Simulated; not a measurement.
## CrAgS2: the effect of functional

CrAgS2:

```
CELL_PARAMETERS angstrom
1.74870 1.00961 6.82700
-1.74870 1.00961 6.82700
0.00000 -2.01922 6.82700
ATOMIC_POSITIONS crystal
Ag 0.84400 0.84400 0.84400
Cr 0.00000 0.00000 0.00000
S 0.26590 0.26590 0.26590
S 0.72870 0.72870 0.72870
```

Alike in all runs:

```yaml
Program: an electronic-structure code
Task: band structure
Potentials_or_basis: all-electron LAPW, scalar-relativistic
Basis_error_allowed: 0.002 eV/atom
k_mesh: 9 × 9 × 9
Occupations: fermi-dirac, width 0.05 eV
Spin: collinear spin, ferromagnetic start
Starting_moments: "[0.0, 3.0, 0.0, 0.0] μB"
```

```csv
functional,cutoff,gap on the mesh (eV),pressure (GPa),largest force (eV/Å)
PBE,265 eV (chosen from the basis error),0.76,1.1,0.55
LDA,266 eV (chosen from the basis error),0.44,-7.1,0.64
PBEsol,265 eV (chosen from the basis error),?,?,?
r2SCAN,265 eV (chosen from the basis error),1.24,0.8,0.41
```

Q: What does the run with functional PBEsol give?

A: gap on the mesh 0.64 eV; pressure -3.7 GPa; largest force 0.58 eV/Å.

Caveats: a cell with one magnetic atom can't hold antiferromagnetic order, which such compounds often take.

A k mesh can miss the band edges.

Wall-clock times with 4 atoms in the input: PBEsol band structure, 3.5 min; LDA band structure, 3.7 min; PBE band structure, 4.4 min; r2SCAN band structure, 4.8 min. They ran on 4 threads of AMD EPYC 7571. Each time covers all that its run computed. The hosts were shared, so the times are rough. The program was a development build.
